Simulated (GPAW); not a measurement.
**Nb3Sn: relaxation of cell and atoms with PBEsol+D4**

The system is Nb3Sn.

```
CELL_PARAMETERS angstrom
5.28210 0.00000 0.00000
0.00000 5.28210 0.00000
0.00000 0.00000 5.28210
ATOMIC_POSITIONS crystal
Sn 0.50000 0.50000 0.50000
Sn 0.00000 0.00000 0.00000
Nb 0.00000 0.50000 0.25000
Nb 0.00000 0.50000 0.75000
Nb 0.50000 0.25000 0.00000
Nb 0.75000 0.00000 0.50000
Nb 0.50000 0.75000 0.00000
Nb 0.25000 0.00000 0.50000
```

- Program: GPAW 26.7.0
- Task: relaxation of cell and atoms
- Functional: PBEsol
- Dispersion: D4
- Potentials or basis: PAW data sets generated in the run's folder for this functional
- Cutoff: 600 eV
- Basis: pw
- k mesh: 4 × 4 × 4
- Occupations: fermi-dirac, width 0.05 eV
- Spin: no spin polarisation
- Maxiter: 150
- Optimizer: BFGS
- Fmax: 0.02 eV/Å
- Max steps: 60
- Convergence: density=1e-05 forces=0.0001

The relaxed volume is 17.84 Å³/atom, the relaxed cell is a = 5.226 Å, b = 5.226 Å, c = 5.226 Å, α = 90.00°, β = 90.00°, γ = 90.00° and the space group after relaxing (to 0.05 Å) is Pm-3n (No. 223). The energy gained by relaxing is 9.8 meV/atom and the ionic steps are 3. The pressure after relaxing is 0.2 GPa, the band gap on the k mesh is none (metal or under the smearing width) and the dispersion energy per atom is -0.237 eV.

The path:
| step | energy change (eV) | largest force (eV/Å) | pressure (GPa) | volume (Å³) |
| --- | --- | --- | --- | --- |
| 1 | 0.0000 | 0.0000 | -5.27 | 147.37 |
| 2 | -0.0151 | 0.0000 | -4.76 | 146.90 |
| 3 | -0.0781 | 0.0000 | 0.18 | 142.69 |

Final structure:
```xyz
8
Lattice="5.2256 0.0000 0.0000 0.0000 5.2256 0.0000 0.0000 0.0000 5.2256" Properties=species:S:1:pos:R:3 pbc="T T T"
Sn    2.6128    2.6128    2.6128
Sn    0.0000    0.0000    0.0000
Nb    0.0000    2.6128    1.3064
Nb    0.0000    2.6128    3.9192
Nb    2.6128    1.3064    0.0000
Nb    3.9192    0.0000    2.6128
Nb    2.6128    3.9192    0.0000
Nb    1.3064    0.0000    2.6128
```

Levels at points of the mesh, in eV from the Fermi level:
```tsv
k point	band 50	band 51	band 52	band 53	band 54	band 55	band 56	band 57	band 58	band 59
(0.00, 0.00, 0.00)	-0.59	-0.59	-0.59	-0.09	-0.09	2.44	2.44	2.44	2.65	3.61
(0.50, 0.00, 0.00)	-1.10	-0.91	-0.91	-0.38	-0.38	1.56	1.56	2.23	2.23	2.79
(0.50, 0.50, 0.00)	0.07	0.11	0.11	0.20	0.57	0.63	0.63	0.76	0.86	1.19
(0.50, 0.50, 0.50)	-0.03	-0.03	-0.03	0.12	0.12	0.12	0.12	0.12	0.12	2.57
```

Wall time 4.2 min on 1 thread of Arm Neoverse V2 (shared host), peak memory 0.39 GiB.

Caveat: the real-space grid changes only in steps as the cell moves; pairwise dispersion overbinds metals, which lowers pressure and volume.
